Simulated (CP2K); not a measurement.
Write the native input for CP2K 2026.2 that does the following.

```
Task                                : single point
Functional                          : PBEsol
Potentials or basis                 : POTENTIAL_UZH Bi GTH-PBE-q5, O GTH-PBE-q6; TZVP-MOLOPT-PBE-GTH basis
Density cutoff                      : 8163 eV
k mesh                              : 8 × 8 × 5
Occupations                         : gaussian, width 0.1 eV
Spin                                : no spin polarisation
SCF solver                          : diagonalisation with k points
Quickstep method                    : GPW
EPS_DEFAULT                         : 1.0E-10
EPS_SCF                             : 1.0E-6
MAX_SCF                             : 100
SCF_GUESS                           : ATOMIC
k points reduced by the point group : yes
Mesh centred on Gamma               : yes
CHOLESKY                            : OFF
EPS_EIGVAL                          : 1.0E-7
MIXING METHOD                       : BROYDEN_MIXING
MIXING ALPHA                        : 0.4
NBUFFER                             : 8
NGRIDS                              : 4
Basis sets                          : Bi TZVP-MOLOPT-PBE-GTH-q5, O TZVP-MOLOPT-PBE-GTH-q6
Potentials                          : Bi GTH-PBE-q5 of POTENTIAL_UZH, O GTH-PBE-q6 of POTENTIAL_UZH
ADDED_MOS                           : [16]
REL_CUTOFF (Ry)                     : 60 Ry
MIXING BETA (1/bohr)                : 1.5 1/bohr
CUTOFF of the grids                 : 600 Ry
```

Crystal: Bi2O3.

```
CELL_PARAMETERS angstrom
3.85352 0.00000 0.00000
-1.92676 3.33725 0.00000
0.00000 0.00000 5.92726
ATOMIC_POSITIONS crystal
Bi 0.33333 0.66667 0.24352
Bi 0.66667 0.33333 0.75648
O 0.00000 0.00000 0.00000
O 0.33333 0.66667 0.63152
O 0.66667 0.33333 0.36848
```

Measurements of this composition are mostly on another form, of space group No. 14.

These files were run (other wordings do the same):

bi2o3_scf.inp

```
&GLOBAL
  PROJECT bi2o3_scf
  RUN_TYPE ENERGY_FORCE
  PRINT_LEVEL LOW
&END GLOBAL
&FORCE_EVAL
  METHOD QS
  STRESS_TENSOR ANALYTICAL
  &DFT
    BASIS_SET_FILE_NAME BASIS_MOLOPT_UZH
    POTENTIAL_FILE_NAME POTENTIAL_UZH
    &MGRID
      CUTOFF 600
      REL_CUTOFF 60
      NGRIDS 4
    &END MGRID
    &QS
      METHOD GPW
      EPS_DEFAULT 1.0E-10
    &END QS
    &KPOINTS
      SCHEME MONKHORST-PACK 8 8 5
      GAMMA_CENTERED T
      SYMMETRY T
      SYMMETRY_BACKEND SPGLIB
    &END KPOINTS
    &SCF
      SCF_GUESS ATOMIC
      EPS_SCF 1.0E-6
      MAX_SCF 100
      ADDED_MOS 16
      CHOLESKY OFF
      EPS_EIGVAL 1.0E-7
      &DIAGONALIZATION ON
        ALGORITHM STANDARD
      &END DIAGONALIZATION
      &MIXING ON
        METHOD BROYDEN_MIXING
        ALPHA 0.4
        BETA 1.5
        NBUFFER 8
      &END MIXING
      &SMEAR ON
        METHOD GAUSSIAN
        SIGMA [eV] 0.1
      &END SMEAR
    &END SCF
    &XC
      &XC_FUNCTIONAL
        &GGA_X_PBE_SOL
        &END GGA_X_PBE_SOL
        &GGA_C_PBE_SOL
        &END GGA_C_PBE_SOL
      &END XC_FUNCTIONAL
    &END XC
    &PRINT
      &KPOINTS ON
      &END KPOINTS
      &MULLIKEN ON
      &END MULLIKEN
      &MO ON
        ENERGIES T
        OCCUPATION_NUMBERS T
        &EACH
          QS_SCF 0
        &END EACH
        ADD_LAST NUMERIC
      &END MO
    &END PRINT
  &END DFT
  &SUBSYS
    &CELL
      ABC 3.8535231672 3.8535231672 5.9272598622
      ALPHA_BETA_GAMMA 90.0000000000 90.0000000000 119.9999999998
      PERIODIC XYZ
    &END CELL
    &COORD
      SCALED
      Bi  0.3333333333 0.6666666667 0.2435176500
      Bi  0.6666666667 0.3333333333 0.7564823500
      O   0.0000000000 0.0000000000 0.0000000000
      O   0.3333333333 0.6666666667 0.6315187100
      O   0.6666666667 0.3333333333 0.3684812900
    &END COORD
    &KIND Bi
      BASIS_SET TZVP-MOLOPT-PBE-GTH-q5
      POTENTIAL GTH-PBE-q5
    &END KIND
    &KIND O
      BASIS_SET TZVP-MOLOPT-PBE-GTH-q6
      POTENTIAL GTH-PBE-q6
    &END KIND
    &PRINT
      &ATOMIC_COORDINATES ON
      &END ATOMIC_COORDINATES
      &CELL ON
      &END CELL
    &END PRINT
  &END SUBSYS
  &PRINT
    &FORCES ON
    &END FORCES
    &STRESS_TENSOR ON
    &END STRESS_TENSOR
  &END PRINT
&END FORCE_EVAL
```

Potentials or basis: POTENTIAL_UZH Bi GTH-PBE-q5, O GTH-PBE-q6; TZVP-MOLOPT-PBE-GTH basis.

The run is started by

```console
$ OMP_NUM_THREADS=1 cp2k.psmp -i bi2o3_scf.inp -o bi2o3_scf.out
```

It gave:

- Pressure: 4.8 GPa
- Largest force: 0.584 eV/Å
- Band gap on the k mesh: 1.17 eV, indirect (least direct gap 1.63 eV)
- Mulliken charges: Bi +1.90; O -1.20, -1.30 e

Caveat: Mulliken charges move with the basis; the potentials were made for another functional, which shifts forces and pressure; spin-orbit coupling is left out, which as a rule narrows the gap of such compounds by several tenths of an eV; an odd mesh through Γ misses points on the zone boundary, where band edges often lie; the basis of atomic orbitals isn't converged, which shifts pressures, moduli and gaps.

Run time: 67 s on 1 thread of Arm Neoverse V2, on a shared host, peak memory 0.47 GiB.
